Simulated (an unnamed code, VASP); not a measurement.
**One calculation of TlCl, two programs**

The input INCAR:

```
ALGO = Normal ; EDIFF = 1E-6
ENCUT = 520 ; ISIF = 2
ISMEAR = 0 ; LASPH = True
LCHARG = False ; LREAL = False
LWAVE = False ; NBANDS = 17
NELM = 100 ; PREC = Accurate
SIGMA = 0.05
```

KPOINTS

```
k-points
0
Gamma
  8 8 8
```

The input POSCAR:

```
TlCl
1.0
    3.9873600000      0.0000000000      0.0000000000
    0.0000000000      3.9873600000      0.0000000000
    0.0000000000      0.0000000000      3.5272800000
Tl Cl
1 1
Direct
    0.0000000000      0.0000000000      0.0000000000
    0.5000000000      0.5000000000      0.5000000000
```

Input for the unnamed code:

```yaml
crystal:
  lattice:
    - [3.98736, 0.0, 0.0]
    - [0.0, 3.98736, 0.0]
    - [0.0, 0.0, 3.52728]
  atoms:
    - { symbol: Tl, position: [0.0, 0.0, 0.0] }
    - { symbol: Cl, position: [0.5, 0.5, 0.5] }
basis:
  ecutwfc: 420
kpoints:
  mp_grid: { grid: [8, 8, 8] }
hamiltonian:
  xc: lda
scf:
  occupations: { method: gaussian, width: 0.05 }
output:
  forces: true
  stress: true
  eigenvalues: true
```

Change from the starting cell: strain +0.040 along x and y, -0.080 along z, atoms carried along.

Alike in both runs: task single point; functional LDA; k mesh 8 × 8 × 8; occupations gaussian, width 0.05 eV; no spin polarisation.

```csv
,VASP,unnamed code
version,VASP 6.6.1,unnamed code
potentials or method,"VASP PAW LDA potentials, release 64 (Tl_d, Cl)","scalar-relativistic, plane waves, PAW"
plane-wave cutoff (eV),520,420
valence electrons in the cell,20,20
```

```tsv
	VASP	unnamed code	unnamed code less VASP
gap on the k mesh at the Fermi level (eV)	1.35	1.37	+0.019
least direct gap on the mesh (eV)	1.50	1.53	+0.024
pressure (GPa)	-3.1	-3.1	+0.02
largest component of the traceless stress (GPa)	2.32	2.34	+0.015
```

Caveats: spin-orbit coupling is left out, which as a rule narrows the gap of such compounds by several tenths of an eV. A k mesh can miss the band edges.

How long it took:

- unnamed code: 2.4 s of wall time on 1 thread (processor not recorded), started by `dft run input.yaml --threads 1 --pin off --max-ram 1228MiB --backend cpu --events-out ev --progress --plain --runs-dir out`.

Each run was timed once on a shared host, so it is rough. A run may also have computed things that aren't shown. The unnamed code was a development build. These times show the scale of the cost.
